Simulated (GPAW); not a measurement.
Runs of GPAW 26.7.0 on MgO2. The structure is cubic, space group Pa-3 (No. 205). Conventional cell: a = 4.829 Å, b = 4.829 Å, c = 4.829 Å, α = 90.00°, β = 90.00°, γ = 90.00°. Mg (site symmetry -3) has 6 O at 2.07 Å as nearest neighbours. O (site symmetry 3) is surrounded by 1 O at 1.50 Å. The cell is a database's computed one.

```csv
task,level,potentials or basis,smearing,band path,band points,gap on the mesh (eV),pressure (GPa),largest force (eV/Å)
band structure,RPBE,"the program's PAW data sets (release 1.2.1) made for this functional, pw",fermi-dirac 0.05 eV,"GXMGRX,MR",80,4.10,(a),0.02
single point,PBE,"GPAW PAW data sets (gpaw-data 1.2.1), pw",gaussian 0.012 eV,-,-,4.00,5.5,0.09
single point,PBE,"GPAW PAW data sets (gpaw-data 1.2.1), pw",gaussian 0.013 eV,-,-,4.00,5.5,0.09
single point,PBE,"GPAW PAW data sets (gpaw-data 1.2.1), pw",gaussian 0.015 eV,-,-,4.00,5.5,0.09
single point,PBE,"GPAW PAW data sets (gpaw-data 1.2.1), pw",gaussian 0.014 eV,-,-,4.00,5.5,0.09
```

Alike in all rows: no spin polarisation; cell as given; k mesh 6 × 6 × 6; cutoff (eV) 800.

Q: Estimate the missing entries.

A: (a) 10.7.

A k mesh can miss the band edges.

Wall time of the runs with 12 atoms in the input: PBE single point (4 runs), 4 to 4.3 min each; RPBE band structure, 13 min. They ran on one thread of Intel Xeon Platinum 8259CL (Skylake/Cascade Lake). This isn't a like-for-like benchmark. The hosts were shared, so the times are rough.
